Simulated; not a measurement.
This script for a scan of the Hubbard U of TiSe2, space group P-3m1 with the program's Python interface holds a mistake.

The script, `tise2_plus_u.py`:
```python
from dataclasses import dataclass
import warnings

import dft as az
import numpy as np
from pymatgen.core import Lattice, Structure
from pymatgen.io.ase import AseAtomsAdaptor


@dataclass(frozen=True)
class RunConfig:
    max_scf: int = 200
    kmesh: tuple[int, ...] = (4, 4, 2)
    filling: str = "Fixed"


settings = RunConfig()


def count_gap(report):
    # lowest empty less highest filled band, counting bands; zero where they overlap
    return max(report.get("gap_by_band_count_ev") or 0.0, 0.0)

warnings.simplefilter("ignore", az.DeckWarning)

pmg_structure = Structure(
    Lattice([[3.536, 0.0, 0.0], [-1.768, 3.062266, 0.0], [0.0, 0.0, 6.004]]),
    ["Ti", "Se", "Se"],
    [
        [0.0, 0.0, 0.0],
        [1 / 3, 2 / 3, 0.2552],
        [2 / 3, 1 / 3, 0.7448],
    ],
)
cell = az.Crystal.from_ase(AseAtomsAdaptor.get_atoms(pmg_structure))

calculation = (
    cell.calculation()
    .scf(max_iterations=settings.max_scf, algorithm="density_mixing")
    .kpoints(mesh=settings.kmesh)
    .occupations(settings.filling)
    .functional(az.Functional.PBE)
    .accuracy("low")
    .band_table()
)
rows = []
for u in [0.0, 2.0, 4.0, 6.0]:
    report = calculation.hubbard("Ti", "d", u_eff=u, projectors="atomic").run(threads=1, pin="off").report
    shell = report["hubbard"]["n_scf"]
    rows.append((u, count_gap(report), sum(shell) / len(shell), report["n_iterations"]))
print("      U_eff eV  gap by band count eV  Ti d occupation (projector)      iterations")
for row in rows:
    print(f"{str(row[0]):>14s}  {row[1]:20.3f}  {row[2]:27.4f}  {row[3]:14d}")
```

```console
$ python tise2_plus_u.py
RunWarning: iter 1: σ=0 fill of 22 bands saw a band overlap (occupied 8.5106 eV > unoccupied 8.1635 eV) — on an unconverged iterate often a transient of an unconverged empty band; one that stands at the close is told there (band_overlap_at_count); if the run fails to converge, the spectrum is likely genuinely metallic at σ=0 — use a smearing of finite width or the tetrahedron method (which not every kind of run takes: see the entry of scf.occupations.method in the input reference), with at [...]
RunWarning: the bands overlap at the fill by count (22 filled at each k-point of a channel): the highest filled level, 10.087062 eV at k-index 0, stands 0.6100 eV over the lowest empty one, 9.477018 eV at k-index 5, so that a fill of the lowest levels lies lower and no gap is reported. A metal, or a carrier in a host's bands, wants a smearing of finite width or the tetrahedron method (`scf.occupations.method`). A defect's level that its images broaden is meant whole, and this fill is then the [...]
      U_eff eV  gap by band count eV  Ti d occupation (projector)      iterations
           0.0                 0.000                       3.9227              13
           2.0                 0.000                       3.8006              13
           4.0                 0.020                       3.6560              11
           6.0                 0.850                       3.4952              11
```
(Warnings from the package without file and line, shortened, repeats left out.)

No error stopped it. What is wrong with the input all the same?

The fault: fixed occupations, though the bands overlap at this level of theory. The correction:

```diff
--- before
+++ after
@@ -13,3 +13,4 @@
     kmesh: tuple[int, ...] = (4, 4, 2)
-    filling: str = "Fixed"
+    filling: str = "fermi_dirac"
+    sigma: float = 0.05
 
@@ -40,3 +41,3 @@
     .kpoints(mesh=settings.kmesh)
-    .occupations(settings.filling)
+    .occupations(settings.filling, width=settings.sigma)
     .functional(az.Functional.PBE)
```

The mended script runs so:

Running `python tise2_plus_u.py` prints:
```text
      U_eff eV  gap by band count eV  Ti d occupation (projector)      iterations
           0.0                 0.000                       3.9717              12
           2.0                 0.000                       3.8669              10
           4.0                 0.041                       3.6851              11
           6.0                 0.850                       3.4953              12
```

Notes:
- U, its shell and the double counting are chosen to explore, and aren't derived for this compound.
- A gap by band count of zero or less means overlapping bands, a metal.
- A Hubbard U without spin forces both spins into the same orbitals, which can open a gap or pick a state that a spin-polarised run wouldn't.
- The structure is a deposited one; some such entries were measured under pressure or heat, so a shift against it needn't be the functional's error alone.
- Levels are Kohn-Sham eigenvalues on this mesh, without spin-orbit coupling.
- Shell occupations and the effect of U depend on the projectors; a run with no .spin step is spin-unpolarised, and each U may end in a state that isn't the lowest.
- The script silences the warnings on its input, which a real study should read.
- Wall time of the script: 11 s on 1 thread of Arm Neoverse N1, on a shared host, peak memory 0.42 GiB.
